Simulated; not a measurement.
## From the elastic tensor of AlGaN₂ at 35 GPa (stress–strain coefficients) to moduli and sound speeds

Level of theory: DFT PBEsol, scalar-relativistic, plane waves, PAW. Cutoff 420 eV, 8×8×6 k-points (Γ-centred), fixed occupations. No spin polarisation.

Symmetry: P-4m2, No. 115, tetragonal system. The conventional cell has a = 3.008 Å, b = 3.008 Å, c = 4.213 Å, α = 90.00°, β = 90.00°, γ = 90.00°. Around Al (site symmetry -4m2) lie 4 N at 1.81 Å. Around Ga (site symmetry -4m2) lie 4 N at 1.86 Å. N (site symmetry 2mm) is surrounded by 2 Al at 1.81 Å and 2 Ga at 1.86 Å.

Other phases may be more stable at this pressure.

Relaxed-ion constants (GPa, on the Cartesian axes of the calculation):
C11 = 522.8, C12 = 172.8, C13 = 293.5, C22 = 522.8, C23 = 293.5, C33 = 383.4, C44 = 171.6, C55 = 171.6, C66 = 54.6 GPa; the others vanish.

Density 5.433 g/cm³; 4 atoms in 38.12 Å³.

The values that follow are for a polycrystal of randomly turned grains, by Hill's mean where one number stands. In a crystal this anisotropic the Voigt and Reuss bounds lie far apart, so Hill's mean and the sound speeds and Debye temperature from it are rough.

With S = C⁻¹: B_V = (C11+C22+C33+2(C12+C13+C23))/9, G_V = (C11+C22+C33−C12−C13−C23+3(C44+C55+C66))/15, 1/B_R = S11+S22+S33+2(S12+S13+S23), 15/G_R = 4(S11+S22+S33−S12−S13−S23)+3(S44+S55+S66); Hill is their mean. Then v_l = √((B+4G/3)/ρ), v_t = √(G/ρ), v_m = [(2/v_t³+1/v_l³)/3]^(−1/3) and Θ = (ħ/k_B)·v_m·(6π²n/V)^(1/3) for n atoms in the volume V; E = 9BG/(3B+G), ν = (3B−2G)/(2(3B+G)) and A^U = 5G_V/G_R + B_V/B_R − 6.

- Bulk modulus, Voigt / Reuss / Hill: 327.6 / 327.3 / 327.5 GPa
- Shear modulus, Voigt / Reuss / Hill: 124.2 / 88.5 / 106.3 GPa
- Young's modulus: 288 GPa
- Poisson ratio: 0.353
- Pugh ratio B/G: 3.08
- Universal anisotropy index: 2.02
- Longitudinal and transverse sound speeds: 9293 and 4424 m/s
- Debye temperature from the mean sound speed: 699 K

Whether AlGaN2 exists in this form wasn't checked.

Cost: 1 run of about 3.4 core-minutes, on Intel Xeon Platinum 8488C (Sapphire Rapids) (shared hosts).